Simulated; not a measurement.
## How much do the gradients of RbSbWO6 depend on the method?

Cell: a computed structure from the Materials Project (it need not be an observed phase).

Space group Ima2 (No. 46); a = 7.3035, b = 10.4846, c = 7.4165 Å.

| site | Wyckoff | site symmetry | x | y | z |
| --- | --- | --- | --- | --- | --- |
| Rb | 4b | m.. | 0.7500 | 0.8579 | 0.4649 |
| Sb | 4a | ..2 | 0.5000 | 0.0000 | 0.9989 |
| W | 4b | m.. | 0.7500 | 0.2506 | 0.2477 |
| O7 | 4b | m.. | 0.2500 | 0.4256 | 0.5019 |
| O8 | 4b | m.. | 0.7500 | 0.3090 | 0.9994 |
| O9 | 8c | 1 | 0.9398 | 0.1279 | 0.8076 |
| O10 | 8c | 1 | 0.0612 | 0.6269 | 0.6920 |

One atom of each set is listed; the run and its k-mesh use a cell of 18 atoms with edges of 7.39, 7.39, 7.39 Å.

First run. Level of theory: DFT, PBE, plane waves and PAW, scalar-relativistic, 420 eV cutoff, Γ-centred 4×4×4 k-points, Fermi–Dirac smearing 0.02 eV.

```tsv
site	V_zz (10²¹ V/m²)	η
Rb	-0.75	0.69
Sb	-5.17	0.55
W	9.44	0.89
O7	11.72	0.73
O8	3.46	0.21
O9	8.09	0.21
O10	8.14	0.20
```

Second run. The same atoms and settings, except that the functional is r2SCAN and the cutoff is 500 eV.

Q: Given the first result, estimate the second.

A: 

```csv
site,V_zz,η,change of V_zz
Rb,-0.75,0.67,0.00
Sb,-5.46,0.55,-0.29
W,9.79,0.79,+0.35
O7,11.81,0.71,+0.09
O8,3.74,0.21,+0.28
O9,8.12,0.23,+0.03
O10,8.18,0.21,+0.04
```

The largest change of V_zz is on W, from 9.44 to 9.79. In per cent, |V_zz| changes by 0 on Rb, +6 on Sb, +4 on W, 0 to +8 on O (all sites that start above 0.5).

Without spin–orbit coupling the gradients at and beside W can be off by some per cent, at some sites by more. With these PAW files V_zz is typically within 2 to 3 % of all-electron values, but misses above 10 % occur on Sb.
For the first run: The largest force is 0.7 eV/Å, so the atoms aren't at the calculated equilibrium and relaxing them would move these values.
For the second run: At this cell the r2SCAN pressure is -8 GPa, so with r2SCAN the cell would shrink if it were relaxed. The entry's cell may itself be off. The largest force is 0.9 eV/Å, so the atoms aren't at the calculated equilibrium and relaxing them would move these values.

Of two timed runs behind this (inputs of 18 atoms), the shorter took 72 s of wall time and the longer 2.5 min, on one thread of AMD EPYC 7R43 (Zen 3). Launch command: `dft run input.yaml --threads 1 --pin off --max-ram 2560MiB --backend cpu --events-out ev --progress --plain --runs-dir out`. The hosts were shared with other jobs. The program was a development build.
